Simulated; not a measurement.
## Random displacements in GaN

Theory: DFT r2SCAN, scalar-relativistic, plane waves, PAW. Cutoff 500 eV, Γ-centred 6×6×6 k-points, Gaussian smearing of 0.05 eV. No spin polarisation. Energies are free energies at this smearing, counted from the undisturbed cell; pressure is positive in compression.

The starting cell (as given, not relaxed at this level; this zinc-blende form isn't the usual structure):

```
Ga N
1.0
     4.50700    0.00000    0.00000
     0.00000   -4.50700    0.00000
     0.00000    0.00000   -4.50700
Ga N
4 4
Direct
  0.00000 0.50000 0.50000
  0.50000 0.00000 0.50000
  0.50000 0.50000 0.00000
  0.00000 0.00000 0.00000
  0.75000 0.75000 0.75000
  0.25000 0.25000 0.75000
  0.25000 0.75000 0.25000
  0.75000 0.25000 0.25000
```

The atoms are displaced (Å, in the unstrained cell):

```
atom ux uy uz
 Ga1  -0.202  -0.206   0.032
 Ga2   0.273  -0.010  -0.345
 Ga3   0.231  -0.070   0.068
 Ga4   0.011   0.166  -0.157
  N5   0.145   0.044  -0.031
  N6   0.022   0.182   0.171
  N7  -0.393  -0.143   0.121
  N8  -0.087   0.039   0.141
```

The cell is not strained.

What are the energy change, the stress and the forces?

ΔE = 1314.1 meV/atom; stress (xx, yy, zz, yz, xz, xy; compression positive) (29.78, 39.30, 45.83, -24.55, -20.45, 29.10) GPa; gap on the mesh 0.87 eV.
```csv
atom,Fx (eV/Å),Fy,Fz
Ga1,5.56,6.13,4.60
Ga2,-2.88,-3.00,4.55
Ga3,-5.69,2.49,-1.26
Ga4,-12.56,-20.57,18.26
N5,-1.99,-1.73,-2.41
N6,-1.62,-3.02,-2.12
N7,18.56,19.50,-18.88
N8,0.62,0.20,-2.75
```

Cost: 1 run of about 3.7 core-minutes, on Arm Neoverse N1 (shared hosts).